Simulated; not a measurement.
**ZnO: a listed cell, distorted in several ways**

How do energy, forces, pressure and gap of ZnO change under moves of single atoms, random distortions, further strains and shifts, distortions that keep the symmetry? Each case is one self-consistent run.

Method: DFT PBEsol, scalar-relativistic, plane waves, PAW.

## Step 1: The structure to begin with

It takes space group Fm-3m (No. 225, cubic). The conventional cell has a = 4.339 Å, b = 4.339 Å, c = 4.339 Å, α = 90.00°, β = 90.00°, γ = 90.00°. Zn (site symmetry m-3m) is surrounded by 6 O at 2.17 Å. O (site symmetry m-3m) has 6 Zn at 2.17 Å as nearest neighbours.

As a file:

```cif
data_structure
_symmetry_space_group_name_H-M 'P 1'
_symmetry_Int_Tables_number 1
_cell_length_a 3.0681
_cell_length_b 3.0681
_cell_length_c 3.0681
_cell_angle_alpha 60.000
_cell_angle_beta 60.000
_cell_angle_gamma 60.000
_cell_volume 20.42
loop_
_atom_site_label
_atom_site_type_symbol
_atom_site_fract_x
_atom_site_fract_y
_atom_site_fract_z
_atom_site_occupancy
Zn1 Zn 0.00000 0.00000 0.00000 1
O1 O 0.50000 0.50000 0.50000 1
```

The structure comes from the Materials Project (structure only).

## Step 2: A change within the space group

The change: strain xx, yy, zz, yz, xz, xy = +4.0, +4.0, +4.0, +0.0, +0.0, +0.0 %.

The input, input.yaml:

```yaml
crystal:
  lattice:
    - [0.0, 2.2563281521, 2.2563281521]
    - [2.2563281521, 0.0, 2.2563281521]
    - [2.2563281521, 2.2563281521, 0.0]
  atoms:
    - { symbol: Zn, position: [0.0, 0.0, 0.0] }
    - { symbol: O, position: [0.5, 0.5, 0.5] }
basis:
  ecutwfc: 420
kpoints:
  mp_grid: { grid: [14, 14, 14] }
hamiltonian:
  xc: pbesol
scf:
  occupations: { method: gaussian, width: 0.05 }
output:
  forces: true
  stress: true
  eigenvalues: true
  populations: true
```

Output, shortened:

```text
Warning: RAYON_NUM_THREADS=1 ignored (pool sized by the plan → 1); use --threads N
[...]
Pseudopotentials: kind: paw
Pseudopotential: Zn, paw, valence charge 12, recommended cutoff 420 eV (normal), Zn.paw
Pseudopotential: O, paw, valence charge 6, recommended cutoff 420 eV (normal), O.paw
Functional definition: PBEsol
[...]
Crystal: 2 atoms, lattice volume = 22.974 Å³
Basis set: ecut = 420 eV, 459 PW (Γ), exchange–correlation on 48×48×48 points (8 copies of the dense FFT grid, shifted against one another)
Bands: 13, of which v1, the nominal top of the filled ones, is band 9 counted from 1 (8 counted from 0)
Symmetry: 48 space group operations
Space group: Fm-3m (ITA 225), of the structure as read, at distance tolerance 2.8e-5 Å
k-points: 104 of 2744
[...]
SCF iter   1: F=—  HF=-3841.635841 eV  |F-HF|=—  |Δ(HF+E_count)|=         —  Δρ=1.61e-2  dr2=5.01e-2  ethr=1.77e-3  ⟨swp⟩=5.4  Hψ=7128  notcnv=0
[...]
SCF iter   6: F=-3841.623383 eV  HF=-3841.623383 eV  |F-HF|=5.88e-8  |Δ(HF+E_count)|=   1.11e-8  Δρ=1.91e-5  dr2=5.84e-8  ethr=5.56e-10  ⟨swp⟩=5.0  Hψ=6297  notcnv=0
[...]
SCF converged after 6 iterations
Free energy (F): -3841.623383 eV
[...]
E sigma→0 (E₀):  -3841.623380 eV
Entropy (-TS):   -0.000005 eV (-0.002 meV/atom)
Fermi energy:    7.436466 eV
[...]
--- Forces (eV/Å), atoms counted from 1 ---
  atom   1  Zn    -0.00000000     0.00000000    -0.00000000
  atom   2  O      0.00000000    -0.00000000     0.00000000
[...]
--- Stress (GPa, compression-positive) ---
      -21.583095       0.000000       0.000000
        0.000000     -21.583095       0.000000
        0.000000       0.000000     -21.583095
  P = ⅓ Tr σ = -21.5831 GPa (-215.831 kbar)
--- Band table (eV; the first three rows and the last of 104) ---
  k-point 0: bands = ["-9.9000", "2.6226", "2.6226", "2.6226", "2.7751", "2.7751", "6.4645", "6.4645", "6.4645", "7.5013", "24.1678", "24.1678", "24.1678"]
[...]
--- Löwdin populations: 2 sites ---
  site symbol       q [e]
     0     Zn     10.6503
     1      O      7.1740
  spilling = 0.009759 (of n_electrons = 18.000000)
```

Wall time 2.9 s (1 thread of an Arm CPU, shared host); peak memory 0.31 GiB.

Per atom:

| atom | Löwdin electrons |
| --- | --- |
| Zn1 | 10.65 |
| O2 | 7.17 |

The Löwdin counts miss 0.18 of the 18 electrons, which the atomic orbitals do not span, so they are no charges.

## Step 3: Random moves and strain, cell strained

Against the listed cell: strain xx, yy, zz, yz, xz, xy = +1.7, +1.5, +1.9, -0.6, -1.0, -0.3 %; atoms moved by 0.15 Å root mean square, at most 0.15 Å.

The input, input.yaml:

```yaml
crystal:
  lattice:
    - [-0.0276603855, 2.1874917574, 2.1956271649]
    - [2.1852572322, -0.0200456441, 2.1880124235]
    - [2.2009856867, 2.1956054705, -0.0357740986]
  atoms:
    - { symbol: Zn, position: [0.00372446, -0.0066099946, -0.0471319353] }
    - { symbol: O, position: [0.49627554, 0.5066099946, 0.5471319353] }
basis:
  ecutwfc: 420
kpoints:
  mp_grid: { grid: [14, 14, 14] }
hamiltonian:
  xc: pbesol
scf:
  occupations: { method: gaussian, width: 0.05 }
output:
  forces: true
  stress: true
  eigenvalues: true
```

Output, shortened:

```text
Warning: RAYON_NUM_THREADS=1 ignored (pool sized by the plan → 1); use --threads N
[...]
[... 4 set-up lines as earlier in the session ...]
[...]
Crystal: 2 atoms, lattice volume = 21.470 Å³
Basis set: ecut = 420 eV, 411 PW (Γ), exchange–correlation on 48×48×48 points (8 copies of the dense FFT grid, shifted against one another)
Bands: 13, of which v1, the nominal top of the filled ones, is band 9 counted from 1 (8 counted from 0)
Symmetry: 1 space group operations
Space group: P1 (ITA 1), of the structure as read, at distance tolerance 2.8e-5 Å
k-points: 1376 of 2744 (time reversal used)
[...]
SCF iter   1: F=—  HF=-3841.761157 eV  |F-HF|=—  |Δ(HF+E_count)|=         —  Δρ=1.65e-2  dr2=4.80e-2  ethr=1.77e-3  ⟨swp⟩=5.5  Hψ=94916  notcnv=0
[...]
SCF iter   6: F=-3841.748751 eV  HF=-3841.748751 eV  |F-HF|=2.81e-8  |Δ(HF+E_count)|=   1.53e-8  Δρ=1.39e-5  dr2=3.52e-8  ethr=5.56e-10  ⟨swp⟩=5.0  Hψ=82929  notcnv=0
[...]
SCF converged after 6 iterations
Free energy (F): -3841.748751 eV
[...]
E sigma→0 (E₀):  -3841.748751 eV
Fermi energy:    8.581424 eV
[...]
--- Forces (eV/Å), atoms counted from 1 ---
  atom   1  Zn     0.37808278     0.17982178    -0.00591536
  atom   2  O     -0.37796620    -0.17974454     0.00591482
[...]
--- Stress (GPa, compression-positive) ---
       -4.897940      -0.457543       1.425966
       -0.457542      -8.730771       0.943800
        1.425966       0.943800     -15.000490
  P = ⅓ Tr σ = -9.5431 GPa (-95.431 kbar)
--- Band table (eV; the first three rows and the last of 1376) ---
  k-point 0: bands = ["-9.4944", "3.3896", "3.4219", "3.4637", "3.6062", "3.7204", "7.4717", "7.4964", "7.6933", "8.8255", "24.2863", "24.8576", "25.5322"]
[...]
```

It took 46 s on 1 thread of an Arm CPU, shared host; peak memory 0.74 GiB.

## Step 4: One atom moved

Against the listed cell: atom 2 (O) moved by 0.15 Å.

The input, input.yaml:

```yaml
crystal:
  lattice:
    - [0.0, 2.169442, 2.169442]
    - [2.169442, 0.0, 2.169442]
    - [2.169442, 2.169442, 0.0]
  atoms:
    - { symbol: Zn, position: [0.0, 0.0, 0.0] }
    - { symbol: O, position: [0.5063288164, 0.4850791125, 0.551630788] }
basis:
  ecutwfc: 420
kpoints:
  mp_grid: { grid: [14, 14, 14] }
hamiltonian:
  xc: pbesol
scf:
  occupations: { method: gaussian, width: 0.05 }
output:
  forces: true
  stress: true
  eigenvalues: true
```

Output, shortened:

```text
Warning: RAYON_NUM_THREADS=1 ignored (pool sized by the plan → 1); use --threads N
[...]
[... 4 set-up lines as earlier in the session ...]
[...]
Crystal: 2 atoms, lattice volume = 20.421 Å³
Basis set: ecut = 420 eV, 411 PW (Γ), exchange–correlation on 48×48×48 points (8 copies of the dense FFT grid, shifted against one another)
Bands: 13, of which v1, the nominal top of the filled ones, is band 9 counted from 1 (8 counted from 0)
[... 1 set-up line as earlier in the session ...]
Space group: P1 (ITA 1), of the structure as read, at distance tolerance 2.7e-5 Å
k-points: 1376 of 2744 (time reversal used)
[...]
SCF iter   1: F=—  HF=-3841.870260 eV  |F-HF|=—  |Δ(HF+E_count)|=         —  Δρ=1.66e-2  dr2=4.54e-2  ethr=1.77e-3  ⟨swp⟩=5.4  Hψ=94792  notcnv=0
[...]
SCF iter   6: F=-3841.858167 eV  HF=-3841.858167 eV  |F-HF|=2.32e-8  |Δ(HF+E_count)|=   8.21e-8  Δρ=1.30e-5  dr2=2.73e-8  ethr=5.56e-10  ⟨swp⟩=5.2  Hψ=83347  notcnv=0
[...]
SCF converged after 6 iterations
Free energy (F): -3841.858167 eV
[...]
E sigma→0 (E₀):  -3841.858167 eV
Fermi energy:    9.504752 eV
[...]
--- Forces (eV/Å), atoms counted from 1 ---
  atom   1  Zn     0.11607863     0.23778055    -0.02233104
  atom   2  O     -0.11604230    -0.23771587     0.02232317
[...]
--- Stress (GPa, compression-positive) ---
       -7.288560      -0.257058       0.029522
       -0.257058      -4.994652       0.055091
        0.029522       0.055091      -8.669902
  P = ⅓ Tr σ = -6.9844 GPa (-69.844 kbar)
--- Band table (eV; the first three rows and the last of 1376) ---
  k-point 0: bands = ["-9.0097", "4.3025", "4.3127", "4.3590", "4.4368", "4.5319", "8.0128", "8.0210", "8.0608", "9.8285", "26.2561", "26.3772", "26.6679"]
[...]
```

Run time: 44 s. Hardware: 1 thread of an Arm CPU, shared host; peak memory 0.72 GiB.

## Step 5: A change within a subgroup

The change: strain xx, yy, zz, yz, xz, xy = -1.6, +2.3, +2.3, -6.0, +1.6, +1.6 %; atoms moved by 0.10 Å root mean square, at most 0.10 Å.

The input, input.yaml:

```yaml
crystal:
  lattice:
    - [0.0697258659, 2.0898234786, 2.0898234786]
    - [2.1693118335, -0.0953035871, 2.2548529315]
    - [2.1693118335, 2.2548529315, -0.0953035871]
  atoms:
    - { symbol: Zn, position: [0.0, -0.0325939473, 0.0325939473] }
    - { symbol: O, position: [0.5, 0.5325939473, 0.4674060527] }
basis:
  ecutwfc: 420
kpoints:
  mp_grid: { grid: [14, 14, 14] }
hamiltonian:
  xc: pbesol
scf:
  occupations: { method: gaussian, width: 0.05 }
output:
  forces: true
  stress: true
  eigenvalues: true
  populations: true
```

Output, shortened:

```text
Warning: RAYON_NUM_THREADS=1 ignored (pool sized by the plan → 1); use --threads N
[...]
[... 4 set-up lines as earlier in the session ...]
[...]
Crystal: 2 atoms, lattice volume = 20.955 Å³
Basis set: ecut = 420 eV, 411 PW (Γ), exchange–correlation on 40×48×48 points (8 copies of the dense FFT grid, shifted against one another)
Bands: 13, of which v1, the nominal top of the filled ones, is band 9 counted from 1 (8 counted from 0)
Symmetry: 2 space group operations
Space group: C2 (ITA 5), of the structure as read, at distance tolerance 2.8e-5 Å
k-points: 744 of 2744 (time reversal used)
[...]
SCF iter   1: F=—  HF=-3841.763874 eV  |F-HF|=—  |Δ(HF+E_count)|=         —  Δρ=1.66e-2  dr2=4.70e-2  ethr=1.77e-3  ⟨swp⟩=5.3  Hψ=51349  notcnv=0
[...]
SCF iter   6: F=-3841.751478 eV  HF=-3841.751478 eV  |F-HF|=2.31e-8  |Δ(HF+E_count)|=   7.61e-8  Δρ=1.21e-5  dr2=2.69e-8  ethr=5.56e-10  ⟨swp⟩=5.6  Hψ=46620  notcnv=0
[...]
SCF converged after 6 iterations
Free energy (F): -3841.751478 eV
[...]
E sigma→0 (E₀):  -3841.751478 eV
Fermi energy:    9.004535 eV
[...]
--- Forces (eV/Å), atoms counted from 1 ---
  atom   1  Zn     0.00000000    -0.09375881     0.09375881
  atom   2  O      0.00000000     0.09370004    -0.09370004
[...]
--- Stress (GPa, compression-positive) ---
      -12.579809      -2.178004      -2.178004
       -2.178004      -7.432165       8.502189
       -2.178004       8.502189      -7.432165
  P = ⅓ Tr σ = -9.1480 GPa (-91.480 kbar)
--- Band table (eV; the first three rows and the last of 744) ---
  k-point 0: bands = ["-9.2321", "3.7225", "3.7320", "3.9348", "3.9871", "4.1598", "7.5289", "7.5721", "8.2264", "9.1991", "23.9969", "25.2791", "26.1414"]
[...]
--- Löwdin populations: 2 sites ---
  site symbol       q [e]
     0     Zn     10.6227
     1      O      7.2013
  spilling = 0.009780 (of n_electrons = 18.000000)
```

It took 30 s on 1 thread of an Arm CPU, shared host; peak memory 0.51 GiB.

By site:

| atom | Löwdin electrons |
| --- | --- |
| Zn1 | 10.62 |
| O2 | 7.20 |

The Löwdin counts miss 0.18 of the 18 electrons, which the atomic orbitals do not span, so they are no charges.

Sizes of the forces (eV/Å): Zn1 0.13, O2 0.13.

## Step 6: All points side by side

| step | case | energy (meV/atom) | pressure (GPa) | largest force (eV/Å) | gap on the mesh (eV) |
| --- | --- | --- | --- | --- | --- |
| 2 | a change within the space group | +0.0 | -21.6 | 0.00 | 0.17 |
| 3 | random moves and strain, cell strained | -62.7 | -9.5 | 0.42 | 0.49 |
| 4 | one atom moved | -117.4 | -7.0 | 0.27 | 0.65 |
| 5 | a change within a subgroup | -64.0 | -9.1 | 0.13 | 0.39 |

Energies are counted from step 2, with the smearing taken to zero. 

**Reading.** Among the distorted cells of the listed formula and level the largest force, 0.42 eV/Å, comes in step 3, shared by 2 atoms. The pressure is -7.0 GPa in the smallest cell and -21.6 GPa in the largest; between them shape and moved atoms count too. Among the distorted cells of the listed formula and level the gap runs from 0.17 eV to 0.65 eV.

The gaps are Kohn-Sham values of a semilocal functional, not quasiparticle or optical gaps. Such gaps usually fall short of the measured ones.
